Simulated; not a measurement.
Crystal: WO3.

```
W O
1.0
     3.80620    0.00000    0.00000
     0.00000    3.80620    0.00000
     0.00000    0.00000    3.80620
W O
1 3
Direct
  0.00000 0.00000 0.00000
  0.50000 0.00000 0.00000
  0.00000 0.50000 0.00000
  0.00000 0.00000 0.50000
```

The cell comes from a database or a generator and needn't be the stable form of this composition.

| Quantity | Value |
| --- | --- |
| Program | unnamed code |
| Task | single point |
| Functional | PBE |
| Potentials or basis | built-in PAW |
| Cutoff | 420 eV (not typed: the program's choice for these potentials) |
| k mesh | 7 × 7 × 7 |
| Occupations | fermi-dirac, width 0.05 eV |
| Spin | no spin polarisation |

On this cell: pressure 3.8 GPa; largest force zero by symmetry; band gap on the k mesh 0.71 eV, indirect (least direct gap 1.68 eV).

The same run follows on a disturbed copy (atoms moved at random, drawn with an rms of 0.05 Å):

```
CELL_PARAMETERS angstrom
3.80620 0.00000 0.00000
0.00000 3.80620 0.00000
0.00000 0.00000 3.80620
ATOMIC_POSITIONS crystal
W 0.01057 0.99359 0.99460
O 0.50225 0.99093 0.00026
O 0.00085 0.49046 0.00720
O 0.99680 0.99056 0.51247
```

What changes?

The energy moves by -2.5 meV/atom; pressure 4.6 GPa; largest force 0.495 eV/Å; band gap on the k mesh 0.82 eV, indirect (least direct gap 1.81 eV).

Forces on the atoms (eV/Å):
```
W    0.352  0.109 -0.330
O   -0.324 -0.040  0.372
O   -0.038 -0.036  0.291
O    0.009 -0.034 -0.334
```

Stress tensor (GPa, compression positive):
```
4.34 0.00 0.02
0.00 3.52 0.02
0.02 0.02 5.84
```

The energy falls, though the first cell shows no forces: that form is unstable against this distortion, unless noise or another electronic state is at work.

Caveats: odd divisions of the mesh miss points on the zone boundary, where band edges often lie, so the gap on the mesh can be too wide; spin-orbit coupling is left out, which moves the levels of the heavy elements.

A k mesh can miss the band edges.

Of two timed runs behind this (PBE single point; inputs of 4 atoms), the shorter needed 1.2 s of wall time and the longer 9.1 s, on 2 threads of Arm Neoverse V1. Launch command: `dft run input.yaml --threads 2 --pin off --max-ram 5120MiB --backend cpu --events-out ev --progress --plain --runs-dir out`. The hosts were shared, so the times are rough. The program was a development build.
